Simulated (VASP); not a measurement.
Write the native input for VASP 6.6.1 that does the following.

- Task: relaxation of cell and atoms
- Functional: PBEsol
- Potentials or basis: VASP PAW PBE potentials, release 64 (La, Sb)
- Cutoff: 600 eV
- k mesh: 6 × 6 × 6
- Occupations: fermi-dirac, width 0.05 eV
- Spin: no spin polarisation
- Ladder: gaps
- Further INCAR settings: ALGO = Normal; EDIFF = 1e-06; IBRION = 2; EDIFFG = -0.01; NSW = 60; ISIF = 3

The structure of LaSb lies in POSCAR:

```
LaSb
1.0
    0.0000000000      3.2450000000      3.2450000000
    3.2450000000      0.0000000000      3.2450000000
    3.2450000000      3.2450000000      0.0000000000
La Sb
1 1
Direct
    0.0000000000      0.0000000000      0.0000000000
    0.5000000000      0.5000000000      0.5000000000
```

The input as run:

INCAR

```
SYSTEM = LaSb
PREC = Accurate
ENCUT = 600
EDIFF = 1E-6
ISMEAR = -1
SIGMA = 0.05
LREAL = .False.
LASPH = .True.
NELM = 80
ALGO = Normal
ISIF = 3
LWAVE = .False.
LCHARG = .False.
GGA = PS
IBRION = 2
NSW = 60
EDIFFG = -0.01
```

KPOINTS

```
regular mesh
0
Gamma
  6 6 6
  0 0 0
```

Potentials or basis: VASP PAW PBE potentials, release 64 (La, Sb).

Run with:

```console
$ cat potpaw_PBE.64/La/POTCAR potpaw_PBE.64/Sb/POTCAR > POTCAR
$ mpirun -np 1 vasp_std > vasp.out
```

Results of the run:

```json
{
 "Relaxed volume": "33.60 Å³/atom",
 "Relaxed cell": "a = 4.564 Å, b = 4.564 Å, c = 4.564 Å, α = 60.00°, β = 60.00°, γ = 60.00°",
 "Space group after relaxing (to 0.05 Å)": "Fm-3m (No. 225)",
 "Energy gained by relaxing": "1.6 meV/atom",
 "Ionic steps": "3",
 "Pressure after relaxing": "0.0 GPa",
 "Band gap on the k mesh": "none (metal or under the smearing width)"
}
```

Caveat: the PAW data sets were made with another functional, which shifts forces and pressure a little.

Wall time 49 s on 1 thread of Intel(R) Xeon(R) Platinum 8488C (Sapphire Rapids) (shared host), peak memory 0.26 GiB.
